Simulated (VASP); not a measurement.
# EuO (Fm-3m) in VASP: a series of runs

The runs below take EuO through single point, relaxation of cell and atoms, with PBE.

Program: VASP 6.6.1. These are calculated values, not measurements. Logs are shortened: lines on timing, memory, paths and dates and some standing lists are left out, and cuts for length are marked.

**What was measured.**

From a printed reference work, monograph, for a bulk crystal of EuO at 300 K: band gap 1.115 eV (optical).

How close the calculation comes is told below.

### Step 1. Starting point

It takes space group Fm-3m (No. 225, cubic). Conventional cell: a = 5.144 Å, b = 5.144 Å, c = 5.144 Å, α = 90.00°, β = 90.00°, γ = 90.00°. Around Eu (site symmetry m-3m) lie 6 O at 2.57 Å. O (site symmetry m-3m) has 6 Eu at 2.57 Å as nearest neighbours.

### Step 2. Single point, PBE, collinear spin, ferromagnetic start

Input file INCAR:

```
SYSTEM = EuO
PREC = Accurate
ENCUT = 600
EDIFF = 1E-6
ISMEAR = 1
SIGMA = 0.1
LREAL = .False.
LASPH = .True.
NELM = 150
ALGO = Normal
ISIF = 2
LWAVE = .False.
LCHARG = .False.
ISPIN = 2
MAGMOM = 7 0
LORBIT = 11
LMAXMIX = 6
GGA = PE
AMIX = 0.2
BMIX = 1E-4
AMIX_MAG = 0.8
BMIX_MAG = 1E-4
```

Input file KPOINTS:

```
Automatic mesh
0
Gamma
  12 12 12
  0 0 0
```

Input file POSCAR:

```
EuO
1.0
    0.0000000000      2.5719500000      2.5719500000
    2.5719500000      0.0000000000      2.5719500000
    2.5719500000      2.5719500000      0.0000000000
Eu O
1 1
Direct
    0.0000000000      0.0000000000      0.0000000000
    0.5000000000      0.5000000000      0.5000000000
```

Potentials or basis: VASP PAW PBE potentials, release 64 (Eu, O).

Started as:

```
> cat potpaw_PBE.64/Eu/POTCAR potpaw_PBE.64/O/POTCAR > POTCAR
> mpirun -np 1 vasp_std > vasp.out
```

OUTCAR:

```text
SYSTEM = EuO
   PREC = Accurate
   ENCUT = 600
   EDIFF = 1E-6
   ISMEAR = 1
   LREAL = .False.
   LASPH = .True.
   NELM = 150
   ISIF = 2
   ISPIN = 2
   LORBIT = 11
   GGA = PE
   AMIX = 0.2
   AMIX_MAG = 0.8

 ion  position               nearest neighbor table
   1  0.000  0.000  0.000-   2 2.57   2 2.57   2 2.57   2 2.57   2 2.57   2 2.57
   2  0.500  0.500  0.500-   1 2.57   1 2.57   1 2.57   1 2.57   1 2.57   1 2.57

  LATTYP: Found a face centered cubic cell.
 ALAT       =     5.1439000000

  Lattice vectors:

 A1 = (   0.0000000000,   2.5719500000,   2.5719500000)
 A2 = (   2.5719500000,   0.0000000000,   2.5719500000)
 A3 = (   2.5719500000,   2.5719500000,   0.0000000000)

Analysis of symmetry for initial positions (statically):
=====================================================================
 Subroutine PRICEL returns:
 Original cell was already a primitive cell.

 Routine SETGRP: Setting up the symmetry group for a
 face centered cubic supercell.

 Subroutine GETGRP returns: Found 48 space group operations
 (whereof 48 operations were pure point group operations)
 out of a pool of 48 trial point group operations.

The static configuration has the point symmetry O_h .

Analysis of symmetry for dynamics (positions and initial velocities):
=====================================================================
 Subroutine PRICEL returns:
 Original cell was already a primitive cell.

 Routine SETGRP: Setting up the symmetry group for a
 face centered cubic supercell.

 Subroutine GETGRP returns: Found 48 space group operations
 (whereof 48 operations were pure point group operations)
 out of a pool of 48 trial point group operations.

The dynamic configuration has the point symmetry O_h .

Analysis of structural, dynamic, and magnetic symmetry:
=====================================================================
 Subroutine PRICEL returns:
 Original cell was already a primitive cell.

 Routine SETGRP: Setting up the symmetry group for a
 face centered cubic supercell.

 Subroutine GETGRP returns: Found 48 space group operations
 (whereof 48 operations were pure point group operations)
 out of a pool of 48 trial point group operations.

The overall configuration has the point symmetry O_h .

 Subroutine INISYM returns: Found 48 space group operations
 (whereof 48 operations are pure point group operations),
 and found     1 'primitive' translations

----------------------------------------------------------------------------------------

                                     Primitive cell

  volume of cell :      34.0265

  direct lattice vectors                    reciprocal lattice vectors
     0.000000000  2.571950000  2.571950000    -0.194405023  0.194405023  0.194405023
     2.571950000  0.000000000  2.571950000     0.194405023 -0.194405023  0.194405023
     2.571950000  2.571950000  0.000000000     0.194405023  0.194405023 -0.194405023

  length of vectors
     3.637286572  3.637286572  3.637286572     0.336719378  0.336719378  0.336719378

  position of ions in fractional coordinates (direct lattice)
     0.000000000  0.000000000  0.000000000
     0.500000000  0.500000000  0.500000000

  ion indices of the primitive-cell ions
   primitive index   ion index
                 1           1
                 2           2

----------------------------------------------------------------------------------------

 KPOINTS: Automatic mesh

Automatic generation of k-mesh.
 Grid dimensions read from file:
 generate k-points for:   12   12   12

 Generating k-lattice:

  Cartesian coordinates                     Fractional coordinates (reciprocal lattice)
    -0.016200419  0.016200419  0.016200419     0.083333333  0.000000000  0.000000000
     0.016200419 -0.016200419  0.016200419     0.000000000  0.083333333  0.000000000
     0.016200419  0.016200419 -0.016200419     0.000000000  0.000000000  0.083333333

  Length of vectors
     0.028059948  0.028059948  0.028059948

  Shift w.r.t. Gamma in fractional coordinates (k-lattice)
     0.000000000  0.000000000  0.000000000

 Subroutine IBZKPT returns following result:
 ===========================================

 Found     72 irreducible k-points:

 Following reciprocal coordinates:
            Coordinates               Weight
  0.000000  0.000000  0.000000      1.000000
  0.083333  0.000000  0.000000      8.000000
  0.166667  0.000000  0.000000      8.000000
  0.250000  0.000000  0.000000      8.000000
  0.333333  0.000000  0.000000      8.000000
  0.416667  0.000000  0.000000      8.000000
[... 16 lines left out ...]
  0.500000  0.166667  0.000000     24.000000
 -0.416667  0.166667  0.000000     24.000000
 [... further k-points ...]
   k-points           NKPTS =     72   k-points in BZ     NKDIM =     72   number of bands    NBANDS=     19
   number of dos      NEDOS =    301   number of ions     NIONS =      2
   total plane-waves  NPLWV =  27000
   dimension x,y,z NGX =    30 NGY =   30 NGZ =   30
[... 106 lines left out ...]
     18       6.9379      0.00000
     19       6.9379      0.00000

 k-point     4 :       0.2500    0.0000    0.0000
  band No.  band energies     occupation
      1     -36.7739      1.00000
      2     -16.2817      1.00000
      3     -15.2660      1.00000
      4     -15.2660      1.00000
      5     -13.0944      1.00000
      6      -0.4865      1.00000
[... 407 lines left out ...]
     18       9.2509      0.00000
     19       9.2720      0.00000

 k-point    23 :       0.5000    0.1667    0.0000
  band No.  band energies     occupation
      1     -36.7202      1.00000
      2     -16.7021      1.00000
      3     -15.4726      1.00000
      4     -15.3749      1.00000
      5     -12.8579      1.00000
      6      -0.8702      1.00000
[... 11 lines left out ...]
     18       9.4481      0.00000
     19       9.8386      0.00000

 k-point    24 :      -0.4167    0.1667    0.0000
  band No.  band energies     occupation
      1     -36.7186      1.00000
      2     -16.7291      1.00000
      3     -15.5115      1.00000
      4     -15.3484      1.00000
      5     -12.8084      1.00000
      6      -0.9695      1.00000
[... 11 lines left out ...]
     18       9.2198      0.00000
     19       9.8623      0.00000

 [... further k-points ...]

 spin component 2

 k-point     1 :       0.0000    0.0000    0.0000
  band No.  band energies     occupation
      1     -33.7645      1.00000
      2     -14.1187      1.00000
      3     -12.9206      1.00000
      4     -12.9206      1.00000
      5     -12.9206      1.00000
      6       0.8986      1.00000
[... 11 lines left out ...]
     18       9.4108      0.00000
     19       9.4108      0.00000

 k-point     2 :       0.0833    0.0000    0.0000
  band No.  band energies     occupation
      1     -33.7566      1.00000
      2     -14.3119      1.00000
      3     -12.9269      1.00000
      4     -12.9269      1.00000
      5     -12.7536      1.00000
      6       0.7035      1.00000
[... 11 lines left out ...]
     18       9.3983      0.00000
     19       9.4077      0.00000

 k-point     3 :       0.1667    0.0000    0.0000
  band No.  band energies     occupation
      1     -33.7350      1.00000
      2     -14.7008      1.00000
      3     -12.9442      1.00000
      4     -12.9442      1.00000
      5     -12.4365      1.00000
      6       0.2507      1.00000
[... 11 lines left out ...]
     18       9.4384      0.00000
     19       9.4384      0.00000

 k-point     4 :       0.2500    0.0000    0.0000
  band No.  band energies     occupation
      1     -33.7051      1.00000
      2     -15.0995      1.00000
      3     -12.9675      1.00000
      4     -12.9675      1.00000
      5     -12.1363      1.00000
      6      -0.2569      1.00000
[... 407 lines left out ...]
     18      10.4682      0.00000
     19      10.5736      0.00000

 k-point    23 :       0.5000    0.1667    0.0000
  band No.  band energies     occupation
      1     -33.6358      1.00000
      2     -15.4774      1.00000
      3     -13.2238      1.00000
      4     -13.0979      1.00000
      5     -12.0189      1.00000
      6      -0.5825      1.00000
[... 11 lines left out ...]
     18      10.7392      0.00000
     19      10.9625      0.00000

 k-point    24 :      -0.4167    0.1667    0.0000
  band No.  band energies     occupation
      1     -33.6338      1.00000
      2     -15.5113      1.00000
      3     -13.2757      1.00000
      4     -13.0627      1.00000
      5     -11.9566      1.00000
      6      -0.6968      1.00000
[... 11 lines left out ...]
     18      10.6263      0.00000
     19      11.0057      0.00000

 [... further k-points ...]
[... 5 lines left out ...]
  --------------------------------------------------------------------------------------
  -------------------------------------------------------------------------------------
  Total       -0.9379167     -0.9379167     -0.9379167     -0.0000000     -0.0000000      0.0000000
  in kB      -44.1628690    -44.1628690    -44.1628690     -0.0000000     -0.0000000      0.0000000
  external PRESSURE =     -44.1628690 kB  Pullay stress =       0.0000000 kB

 VOLUME and BASIS-vectors are now :
 -----------------------------------------------------------------------------
  energy-cutoff  :      600.00
  volume of cell :       34.03
      direct lattice vectors                 reciprocal lattice vectors
     0.000000000  2.571950000  2.571950000    -0.194405023  0.194405023  0.194405023
     2.571950000  0.000000000  2.571950000     0.194405023 -0.194405023  0.194405023
     2.571950000  2.571950000  0.000000000     0.194405023  0.194405023 -0.194405023

 POSITION                                       TOTAL-FORCE (eV/Angst)
 -----------------------------------------------------------------------------------
      0.00000      0.00000      0.00000         0.000000      0.000000      0.000000
      2.57195      2.57195      2.57195        -0.000000     -0.000000     -0.000000
 -----------------------------------------------------------------------------------
    total drift:                                0.000000      0.000000      0.000000

  FREE ENERGIE OF THE ION-ELECTRON SYSTEM (eV)
  ---------------------------------------------------
  free  energy   TOTEN  =       -22.0188721812 eV

  energy  without entropy=      -22.0216214599  energy(sigma->0) =      -22.01978861

 total charge

# of ion       s       p       d       f       tot
--------------------------------------------------
    1        2.031   5.764   0.389   6.618  14.802
    2        1.552   3.392   0.000   0.000   4.944
--------------------------------------------------
tot          3.582   9.156   0.389   6.618  19.745

 magnetization (x)

# of ion       s       p       d       f       tot
--------------------------------------------------
    1       -0.012  -0.106   0.143   6.568   6.593
    2       -0.004  -0.094   0.000   0.000  -0.098
--------------------------------------------------
tot         -0.016  -0.200   0.143   6.568   6.495
```

Wall time 2.3 min (1 thread of Intel Xeon 6975P-C (Granite Rapids), shared host); peak memory 0.27 GiB.

What came out:

```yaml
Free_energy: -22.0189 eV
Pressure: -4.4 GPa
Band_gap_on_the_k_mesh: none (metal or under the smearing width)
Net_moment: 6.97 μB per cell
Site_moments: Eu +6.59; O -0.10 μB
Valence_electrons_inside_the_program's_atomic_spheres: Eu 14.80; O 4.94
```

Caveat: spin-orbit coupling is left out, which moves the levels of the heavy elements; a cell with one magnetic atom can't hold antiferromagnetic order, which such compounds often take; without U or exact exchange the f levels are misplaced, which can close gaps and shift moments and volumes. The state reached can hang on the start; a lower one may exist.

### Step 3. Relaxation of cell and atoms, PBE, collinear spin, ferromagnetic start

Input file INCAR:

```
ALGO = Normal
AMIX = 0.2
AMIX_MAG = 0.8
BMIX = 1E-4
BMIX_MAG = 1E-4
EDIFF = 1E-6
EDIFFG = -0.01
ENCUT = 600
GGA = PE
IBRION = 2
ISIF = 3
ISMEAR = 1
ISPIN = 2
LASPH = True
LCHARG = False
LMAXMIX = 6
LORBIT = 11
LREAL = False
LWAVE = False
MAGMOM = 7 0
NELM = 150
NSW = 90
PREC = Accurate
SIGMA = 0.1
```

Input file KPOINTS:

```
k-points
0
Gamma
  12 12 12
```

POSCAR is that of step 2.

Potentials or basis: VASP PAW PBE potentials, release 64 (Eu, O).

Started as:

```
> cat potpaw_PBE.64/Eu/POTCAR potpaw_PBE.64/O/POTCAR > POTCAR
> mpirun -np 1 vasp_std > vasp.out
```

Run time: 9.1 min. Hardware: 1 thread of Intel Xeon 6975P-C (Granite Rapids), shared host; peak memory 0.28 GiB.

Results (log left out):

* Free energy: -22.0441 eV
* Relaxed volume: 16.17 Å³/atom
* Relaxed cell: a = 3.576 Å, b = 3.576 Å, c = 3.576 Å, α = 60.00°, β = 60.00°, γ = 60.00°
* Space group after relaxing (to 0.05 Å): Fm-3m (No. 225)
* Energy gained by relaxing: 12.6 meV/atom
* Ionic steps: 9
* Pressure after relaxing: -0.1 GPa
* Band gap on the k mesh: none (metal or under the smearing width)
* Net moment: 6.96 μB per cell
* Site moments: Eu +6.58; O -0.10 μB
* Valence electrons inside the program's atomic spheres: Eu 14.83; O 4.96

The path:
| step | energy change (eV) | largest force (eV/Å) | pressure (GPa) | volume (Å³) |
| --- | --- | --- | --- | --- |
| 1 | 0.0000 | 0.0000 | -4.42 | 34.03 |
| 2 | -0.0223 | 0.0000 | 1.76 | 31.77 |
| 3 | -0.0253 | 0.0000 | 0.11 | 32.30 |
| 4 | -0.0252 | 0.0000 | -0.17 | 32.35 |
| 5 | -0.0252 | 0.0000 | -0.24 | 32.34 |
| 6 | -0.0253 | 0.0000 | -0.28 | 32.33 |
| 7 | -0.0253 | 0.0000 | -0.16 | 32.33 |
| 8 | -0.0253 | 0.0000 | -0.10 | 32.33 |
| 9 | -0.0253 | 0.0000 | -0.08 | 32.33 |

Final structure:
```xyz
2
Lattice="0.0000 2.5286 2.5286 2.5286 0.0000 2.5286 2.5286 2.5286 0.0000" Properties=species:S:1:pos:R:3 pbc="T T T"
Eu    0.0000    0.0000    0.0000
O     2.5286    2.5286    2.5286
```

Levels at points of the mesh, in eV from the Fermi level:
Spin up:
```csv
k point,band 11,band 12,band 13,band 14,band 15,band 16,band 17,band 18,band 19
"(0.00, 0.00, 0.00)",-0.24,-0.24,-0.19,0.09,0.09,0.09,1.60,1.60,1.60
"(0.50, 0.00, 0.00)",-0.51,-0.28,-0.28,-0.27,-0.23,2.32,4.51,4.51,5.04
"(0.50, 0.50, 0.00)",-0.41,-0.37,-0.37,-0.29,-0.02,-0.02,3.66,5.93,6.87
```
Spin down:
| k point | band 6 | band 7 | band 8 | band 9 | band 10 | band 11 |
| --- | --- | --- | --- | --- | --- | --- |
| (0.00, 0.00, 0.00) | -3.93 | -3.93 | -3.93 | 0.94 | 2.73 | 2.73 |
| (0.50, 0.00, 0.00) | -5.99 | -5.08 | -5.08 | 3.16 | 3.68 | 4.11 |
| (0.50, 0.50, 0.00) | -3.85 | -3.83 | -3.83 | -0.37 | 4.16 | 4.24 |

Caveat: spin-orbit coupling is left out, which moves the levels of the heavy elements; a cell with one magnetic atom can't hold antiferromagnetic order, which such compounds often take; without U or exact exchange the f levels are misplaced, which can close gaps and shift moments and volumes.

### Step 4. Relaxation of cell and atoms, PBE, collinear spin, ferromagnetic start

This run uses another cell than the first one, of 16.17 Å³/atom, 0.950 times its volume.

Edit INCAR of step 3 so:

```diff
@@ -5,4 +5,4 @@
 BMIX_MAG = 1E-4
-EDIFF = 1E-6
-EDIFFG = -0.01
+EDIFF = 1E-7
+EDIFFG = -0.005
 ENCUT = 600
```

KPOINTS is that of step 3.

Input file POSCAR:

```
EuO                                     
1.0
    0.0000000000      2.5285757697      2.5285757697
    2.5285757697      0.0000000000      2.5285757697
    2.5285757697      2.5285757697      0.0000000000
  Eu              O             
     1     1
Direct
     0.0000000000000000    0.0000000000000000    0.0000000000000000
     0.5000000000000000    0.5000000000000000    0.5000000000000000
```

Started as:

```
> cat potpaw_PBE.64/Eu/POTCAR potpaw_PBE.64/O/POTCAR > POTCAR
> mpirun -np 1 vasp_std > vasp.out
```

Wall time 2.7 min (1 thread of Intel Xeon 6975P-C (Granite Rapids), shared host); peak memory 0.27 GiB.

Results (log left out):

| Property | Result |
| --- | --- |
| Free energy | -22.0415 eV |
| Pressure after relaxing | 0.0 GPa |
| Band gap on the k mesh | none (metal or under the smearing width) |
| Net moment | 6.96 μB per cell |
| Site moments | Eu +6.58; O -0.10 μB |
| Valence electrons inside the program's atomic spheres | Eu 14.83; O 4.96 |

Final structure:
```xyz
2
Lattice="0.0000 2.5286 2.5286 2.5286 0.0000 2.5286 2.5286 2.5286 0.0000" Properties=species:S:1:pos:R:3 pbc="T T T"
Eu    0.0000    0.0000    0.0000
O     2.5286    2.5286    2.5286
```

Levels at points of the mesh, in eV from the Fermi level:
Spin up:
```csv
k point,band 11,band 12,band 13,band 14,band 15,band 16,band 17,band 18,band 19
"(0.00, 0.00, 0.00)",-0.24,-0.24,-0.19,0.09,0.09,0.09,1.60,1.60,1.60
"(0.50, 0.00, 0.00)",-0.51,-0.28,-0.28,-0.27,-0.23,2.32,4.51,4.51,5.04
"(0.50, 0.50, 0.00)",-0.41,-0.37,-0.37,-0.29,-0.02,-0.02,3.66,5.93,6.92
```
Spin down:
| k point | band 6 | band 7 | band 8 | band 9 | band 10 | band 11 |
| --- | --- | --- | --- | --- | --- | --- |
| (0.00, 0.00, 0.00) | -3.93 | -3.93 | -3.93 | 0.94 | 2.73 | 2.73 |
| (0.50, 0.00, 0.00) | -5.99 | -5.08 | -5.08 | 3.16 | 3.68 | 4.11 |
| (0.50, 0.50, 0.00) | -3.85 | -3.83 | -3.83 | -0.37 | 4.16 | 4.24 |

Caveat: the relaxation stopped at its first step, so nothing moved; spin-orbit coupling is left out, which moves the levels of the heavy elements; a cell with one magnetic atom can't hold antiferromagnetic order, which such compounds often take; without U or exact exchange the f levels are misplaced, which can close gaps and shift moments and volumes. The state reached can hang on the start; a lower one may exist.

### Step 5. How close it comes

Step 2. Against the measured gap of EuO, 1.115 eV (optical; 300 K; a printed reference work, monograph), the calculated 0.00 eV is off by -1.11 eV. So large a miss can be the level of theory's own, or it may mean another phase, state or a wrong row. Spin-orbit coupling on Eu is left out. The value is that of PBE on a finite k mesh, which can miss the band edges, without temperature or zero-point motion. Semilocal functionals fall short of measured gaps as a rule. The run's magnetic order (collinear spin, ferromagnetic start) needn't be the measured crystal's.
